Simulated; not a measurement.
**SrO2, settings compared**

The input file (plane waves):

```yaml
crystal:
  lattice:
    - [0.0, 3.516916, 0.0]
    - [3.516916, 0.0, 0.0]
    - [1.758458, 1.758458, -3.244479]
  atoms:
    - { symbol: Sr, position: [0.0, 0.0, 0.0] }
    - { symbol: O, position: [0.397, 0.397, 0.206] }
    - { symbol: O, position: [0.603, 0.603, 0.794] }
  symmetry: { tolerance: 0.0003 }
kpoints:
  mp_grid: { grid: [6, 6, 6], shift: [0, 0, 0] }
magnetization:
  spin_polarized: false
scf:
  occupations: { method: fermi_dirac }
hamiltonian:
  pseudopotentials: { kind: paw }
  xc: pbe
basis:
  ecutwfc: 420
output:
  forces: true
  stress: true
  eigenvalues: true
  write_density: true
  write_potential: true
  elf: true
  volumetric_format: npy
relax:
  max_steps: 40
  cell: {}
```

Run with:

```bash
dft run input.yaml --threads 1 --pin off --max-ram 2560MiB --backend cpu --events-out ev --progress --plain --runs-dir out
```

Origin of the cell: a database entry, scaled a little.

The smearing width isn't typed, so it takes its default of 0.1 eV.

Output of this run (shortened):

```
Pseudopotentials: kind: paw
Pseudopotential: Sr, paw, valence charge 10, recommended cutoff 420 eV (normal), Sr.paw
Pseudopotential: O, paw, valence charge 6, recommended cutoff 420 eV (normal), O.paw
Functional definition: PBE
  exchange = pbe_x(kappa = kappa, mu = beta*pi^2/3)
  correlation = pbe_c(beta = beta)
Crystal: 3 atoms, lattice volume = 40.130 Å³
Basis set: ecut = 420 eV, 771 PW (Γ), exchange–correlation on 48×48×60 points (8 copies of the dense FFT grid, shifted against one another)
Bands: 15, of which v1, the nominal top of the filled ones, is band 11 counted from 1 (10 counted from 0)
Symmetry: 16 space group operations
Space group: I4/mmm (ITA 139), of the structure as read, at distance tolerance 1.0e-3 Å
k-points: 30 of 216
[… 4 lines left out …]
Initial density: superposition of atomic densities (neutral atoms: chi_scale 0, normalization atom), corrected by the library's trained network
Functional: x = pbe(κ = 0.804, μ = 0.219515), c = pbe(β = 0.066725)
SCF iter   1: F=—  HF=-4679.349310 eV  Δρ=4.08e-3  dr2=4.02e-3
SCF iter   2: F=—  HF=-4679.351898 eV  Δρ=1.99e-3  dr2=6.90e-4
SCF iter   3: F=—  HF=-4679.352340 eV  Δρ=8.33e-4  dr2=9.69e-5
SCF iter   4: F=—  HF=-4679.352539 eV  Δρ=1.46e-4  dr2=7.97e-6
SCF iter   5: F=—  HF=-4679.352538 eV  Δρ=3.08e-5  dr2=4.49e-7
SCF iter   6: F=-4679.352538 eV  HF=-4679.352538 eV  Δρ=4.13e-6  dr2=3.13e-9
relax step   1: F+E_penalty+E_count = -4679.352538 eV  Δ(F+E_penalty+E_count) = +0.000e0 eV  max|allowed force component| = 5.580e0 eV/Å  Δτ_max = 0.0000 Å  P = +14.154 GPa  Ω = 40.130 Å³  (6 […]
relax step   2: F+E_penalty+E_count = -4679.658292 eV  Δ(F+E_penalty+E_count) = -3.058e-1 eV  max|allowed force component| = 2.451e0 eV/Å  Δτ_max = 0.0219 Å  P = +2.466 GPa  Ω = 43.154 Å³  en […]
relax step   3: F+E_penalty+E_count = -4679.760619 eV  Δ(F+E_penalty+E_count) = -1.023e-1 eV  max|allowed force component| = 3.888e-1 eV/Å  Δτ_max = 0.0287 Å  P = +1.884 GPa  Ω = 42.217 Å³  e […]
relax step   4: F+E_penalty+E_count = -4679.765197 eV  Δ(F+E_penalty+E_count) = -4.578e-3 eV  max|allowed force component| = 3.779e-2 eV/Å  Δτ_max = 0.0008 Å  P = +0.091 GPa  Ω = 42.887 Å³  e […]
relax step   5: F+E_penalty+E_count = -4679.765498 eV  Δ(F+E_penalty+E_count) = -3.008e-4 eV  max|allowed force component| = 2.720e-2 eV/Å  Δτ_max = 0.0009 Å  P = -0.028 GPa  Ω = 42.946 Å³  e […]
[… 2 lines left out …]
relax step   8: F+E_penalty+E_count = -4679.779433 eV  Δ(F+E_penalty+E_count) = -1.396e-2 eV  max|allowed force component| = 1.127e-2 eV/Å  Δτ_max = 0.0000 Å  P = +0.507 GPa  Ω = 42.993 Å³  stress off target by 5.33e-1 GPa […]
relax step   9: F+E_penalty+E_count = -4679.778927 eV  Δ(F+E_penalty+E_count) = +5.062e-4 eV  max|allowed force component| = 6.406e-4 eV/Å  Δτ_max = 0.0011 Å  P = +0.030 GPa  Ω = 43.250 Å³  e […]
relax step  10: F+E_penalty+E_count = -4679.779778 eV  Δ(F+E_penalty+E_count) = -8.507e-4 eV  max|allowed force component| = 9.785e-4 eV/Å  Δτ_max = 0.0000 Å  P = +0.048 GPa  Ω = 43.250 Å³  stress off target by 5.44e-2 GPa […]
relax step  11: F+E_penalty+E_count = -4679.779691 eV  Δ(F+E_penalty+E_count) = +8.647e-5 eV  max|allowed force component| = 8.296e-5 eV/Å  Δτ_max = 0.0002 Å  P = +0.002 GPa  Ω = 43.278 Å³  e […]
relax step  12: F+E_penalty+E_count = -4679.779782 eV  Δ(F+E_penalty+E_count) = -9.068e-5 eV  max|allowed force component| = 1.501e-4 eV/Å  Δτ_max = 0.0000 Å  P = +0.002 GPa  Ω = 43.278 Å³  stress off target by 4.78e-3 GPa […]
SCF 12 converged in 8 iterations: F = -4679.779782 eV  dr2 = 9.73e-15
basis re-selected at this cell: Δ(F+E_penalty+E_count) = -9.068e-5 eV, ΔP = -0.000 GPa vs the last step (what re-selecting the basis moved, of the pressure what is left beyond the Pulay corre […]
SCF converged after 8 iterations
Free energy (F): -4679.779782 eV
Harris-Foulkes:  -4679.779782 eV  (|F-HF|=1.82e-12)
Internal energy: -4679.779782 eV  (E = F + TS)
E sigma→0 (E₀):  -4679.779782 eV
Entropy (-TS):   -0.000000 eV (-0.000 meV/atom)
Fermi energy:    9.486680 eV
--- Per-component energies (eV) ---
  E_band       = -86.050116
  E_kinetic    = 594.731187
  E_local      = -1263.439921  (includes V_loc(G=0)·N_el)
  E_nonlocal   = 298.221558
  E_hartree    = 373.250503
  E_xc         = -321.827051
  E_vxc        = -351.524849  (∫ρ·V_xc dr)
  E_paw        = -3009.512153  (= ΣΔE_a)
  E_vpaw       = -110.543914  (= ΣTr[D̂ρ^β])
  E_aug_tail   = 0.004816  (compensation charges beyond the density's cutoff)
  E_ewald      = -1351.208721
  E_smearing   = -0.000000  (= −TS)
  Σ components = -4679.779782   (vs F -4679.779782, Δ=0.00e0)
--- Forces (eV/Å), atoms counted from 1 ---
  atom   1  Sr    -0.000000    -0.000000     0.000000
  atom   2  O     -0.000000     0.000000    -0.000150
  atom   3  O      0.000000    -0.000000     0.000150
  max |Σ_I F_I| component: 8.67e-19 eV/Å
--- Stress (GPa, compression-positive) ---
       -0.000095       0.000000      -0.000000
        0.000000      -0.000095       0.000000
       -0.000000       0.000000       0.004778
  P = ⅓ Tr σ = 0.0015 GPa (0.015 kbar)
--- Relaxed structure (9 steps of the walk, 9 accepted, 3 SCFs on fresh bases) ---
  F+E_penalty+E_count = -4679.779782 eV   max|allowed force component| = 1.501e-4 eV/Å   (the final SCF, on the basis selected at the relaxed cell)
  cell:  # Å, volume = 43.2781 Å³
    - [0.0, 3.563435, 0.0]
    - [3.563435, 0.0, 0.0]
    - [1.781718, 1.781718, -3.408246]
  atoms:
    - { symbol: Sr, position: [0.0, 0.0, 0.0] }
    - { symbol: O, position: [0.389791, 0.389791, 0.220418] }
    - { symbol: O, position: [0.610209, 0.610209, 0.779582] }
```

The same input was run again with these changes:

1. `kpoints.mp_grid.shift` [0, 0, 0] → [0.5, 0.5, 0.5]; `scf.mixing.algorithm` default → broyden; `scf.mixing.beta` default → 0.2; `scf.occupations.method` fermi_dirac → cold; `scf.occupations.width` default → 0.1
2. `basis.ecutrho_ratio` default → 8
3. `scf.occupations.method` fermi_dirac → methfessel_paxton; `scf.occupations.width` default → 0.15; `scf.mixing.algorithm` default → anderson; `scf.mixing.beta` default → 0.1; `scf.mixing.ndim` default → 4; `basis.xc_grid` default → 3
4. `scf.eigensolver.kind` default → davidson; `basis.xc_grid` default → 4; `scf.n_extra_bands` default → 8

```tsv
run	end	SCF iterations	volume (Å³/atom)	max force component (eV/Å)	moment (μB)	ΔE(σ→0) (meV/atom)
base	converged	74	14.43	0.000	–	0
1	converged	75	14.42	0.000	–	-0.03
2	converged	76	14.43	0.000	–	0.00
3	converged	103	14.43	0.000	–	-0.01
4	converged	77	14.43	0.000	–	-0.01
```

Energies are compared only where functional, datasets, charge and starting cell are the same.

Caveats of the base run: the database entry stands far from equilibrium and may be faulty; the relaxation held the start's symmetry, so the end may be a saddle point.

Run 1: the k mesh keeps only part of the crystal's symmetry.

The base run took 13 s of wall time on 1 CPU thread(s) of a shared host, from the program's own first density.
